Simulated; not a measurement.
Al₂O₃: computed properties

Computed with DFT PBE, scalar-relativistic, plane waves, PAW.

Settings: cutoff 420 eV, Γ-centred mesh 12×12×12 on the computed 5-atom cell, Gaussian smearing of 0.02 eV; no spin polarisation.

The structure is relaxed at this level of theory with its symmetry kept. This form isn't the usual stable structure of the compound.

Symmetry: R3m, No. 160, trigonal system. Conventional cell: a = 3.035 Å, b = 3.035 Å, c = 17.505 Å, α = 90.00°, β = 90.00°, γ = 120.00°. Al (site symmetry 3m) is surrounded by 6 O at 1.98 to 2.01 Å. Around Al (site symmetry 3m) lie 5 O at 1.75 to 1.98 Å. O (site symmetry 3m) is surrounded by 3 Al at 1.75 Å. O (site symmetry 3m) is surrounded by 4 Al at 1.94 to 2.01 Å. O (site symmetry 3m) has 4 Al at 1.98 Å as nearest neighbours.

| Item | Value |
| --- | --- |
| Volume per atom | 9.31 Å³ |
| Formation energy from the elements' standard states (uncorrected) | -2.887 eV/atom |
| Kohn–Sham band gap | 4.01 eV |
| Löwdin character of the top 1 eV of the valence band | O 2p 97 % |
| Löwdin character of the lowest 1 eV of the conduction band | Al 3s 41 %, O 2s 34 %, Al 3p 15 %, O 2p 8 % |
| Bader charges (e) | Al (1 in the cell) 2.52, Al (1 in the cell) 2.54, O (1 in the cell) -1.71, O (1 in the cell) -1.68, O (1 in the cell) -1.68 |

Cost: 3 timed runs behind this took 1.9 s to 3.3 min of wall time each, on one thread of Intel Xeon at 2.5 GHz (Skylake/Cascade Lake), where recorded. Of these: PBE single point, 3.3 min. Launch command of the longest: `dft run input.yaml --threads 1 --pin off --max-ram 2560MiB --backend cpu --events-out ev --progress --plain --runs-dir out`. Some hosts were shared, so the times are rough. The program was a development build.
